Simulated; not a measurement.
Random displacements in Al2O3

Theory: DFT r2SCAN, scalar-relativistic, plane waves, PAW. The runs took a 500 eV cutoff, a Γ-centred 6×6×6 mesh and Gaussian smearing (0.05 eV). No spin polarisation. Energies are free energies at this smearing, counted from the undisturbed cell; pressure is positive in compression.

Reference structure (relaxed at this level; this form isn't the usual structure):

```yaml
crystal:
  lattice:
    - [4.37057, -2.85256, 0.02610]
    - [4.37057, 2.85256, 0.02610]
    - [-2.13008, 0.00000, 4.62357]
  atoms:
    - { symbol: Al, position: [0.07432, 0.25601, 0.57968] }
    - { symbol: Al, position: [0.92568, 0.74399, 0.42032] }
    - { symbol: Al, position: [0.25601, 0.07432, 0.07968] }
    - { symbol: Al, position: [0.74399, 0.92568, 0.92032] }
    - { symbol: O, position: [0.17657, 0.39530, 0.34926] }
    - { symbol: O, position: [0.04134, 0.95866, 0.25000] }
    - { symbol: O, position: [0.60470, 0.82343, 0.15074] }
    - { symbol: O, position: [0.82343, 0.60470, 0.65074] }
    - { symbol: O, position: [0.95866, 0.04134, 0.75000] }
    - { symbol: O, position: [0.39530, 0.17657, 0.84926] }
```

The atoms are displaced (Å, in the unstrained cell):

```tsv
atom	ux	uy	uz
Al1	0.003	0.014	0.053
Al2	-0.006	-0.040	0.054
Al3	0.001	0.038	-0.106
Al4	0.002	-0.026	0.014
O5	0.043	0.028	0.000
O6	0.005	-0.001	-0.003
O7	-0.047	0.020	-0.022
O8	0.023	-0.034	-0.048
O9	-0.001	0.003	-0.003
O10	-0.022	-0.002	0.060
```

Strain (Voigt, engineering shear): (0.0765, -0.0353, -0.0454, -0.0644, -0.0854, -0.0008).

Problem. What are the energy change, the stress and the forces?

Solution. ΔE = 145.6 meV/atom; stress (xx, yy, zz, yz, xz, xy; compression positive) (-6.58, 18.81, 14.32, 10.37, 4.20, 3.00) GPa; gap on the mesh 5.16 eV.
| atom | Fx (eV/Å) | Fy | Fz |
| --- | --- | --- | --- |
| Al1 | 0.17 | -2.66 | -1.26 |
| Al2 | -0.76 | 3.26 | -2.50 |
| Al3 | 0.73 | -2.03 | 1.73 |
| Al4 | -0.67 | 1.55 | 2.32 |
| O5 | -0.66 | -2.76 | 0.35 |
| O6 | -0.03 | 0.15 | -0.37 |
| O7 | 1.30 | -1.06 | 0.21 |
| O8 | 0.17 | 1.90 | -0.53 |
| O9 | 0.10 | 1.17 | 0.46 |
| O10 | -0.35 | 0.48 | -0.39 |

Cost: 1 run of about 1.2 core-minutes, on Intel Xeon Platinum 8488C (Sapphire Rapids) (shared hosts).